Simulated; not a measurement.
## CoSi$_{2}$: checking an input

System: CoSi$_{2}$, a measured crystal structure (space group Fm-3m); the cell holds 3 atoms. Source: COD entry 9009010; the sample's temperature and pressure aren't taken into account, and it need not be the stable phase.

Computed with a development build ahead of 0.2.0, DFT, r2SCAN, PAW, plane waves, scalar-relativistic.

```yaml
crystal:
  lattice:
    - [0.0, 2.678, 2.678]
    - [2.678, 0.0, 2.678]
    - [2.678, 2.678, 0.0]
  atoms:
    - { symbol: Co, position: [0.0, 0.0, 0.0], spin: 3.0 }
    - { symbol: Si, position: [0.25, 0.25, 0.25] }
    - { symbol: Si, position: [0.75, 0.75, 0.75] }
magnetization:
  spin_polarized: true
hamiltonian:
  xc: r2scan
  pseudopotentials: { kind: paw }
basis:
  ecutwfc: 500
kpoints:
  mp_grid: { grid: [8, 8, 8] }
scf:
  occupations: { method: fermi_dirac, width: 0.1 }
  lower_state_search: "off"
  algorithm: density_mixing
  max_iter: 100
  mixing: { algorithm: anderson, ndim: 8, beta: 1.5 }
output:
  forces: true
  stress: true
```

With one magnetic atom in the cell its copies can only be parallel; orders in a larger cell may lie lower. Only one magnetic start was run, with no search, so the state need not be the lowest.

The run was started with:
```sh
dft run input.yaml --threads 2 --pin off --max-ram 5120MiB --backend cpu --events-out ev --progress --plain --runs-dir out
```

Machine: 2 threads of Arm Neoverse V1, with other jobs on the host.

**Question.** Does the program run this input?

**Answer.** No, it refuses it: invalid value for `scf.mixing.beta`: must be finite and in (0, 1]; got 1.5

**Question.** What has to change?

**Answer.** The setting at fault is “Anderson, β 1.5, history 8”: with the default settings (Broyden mixing, preconditioner Kerker) the same cell converges in 20 iterations, non-magnetic, no gap on the k-mesh. Changes that cure it: β lowered to 0.375 (19 iterations).
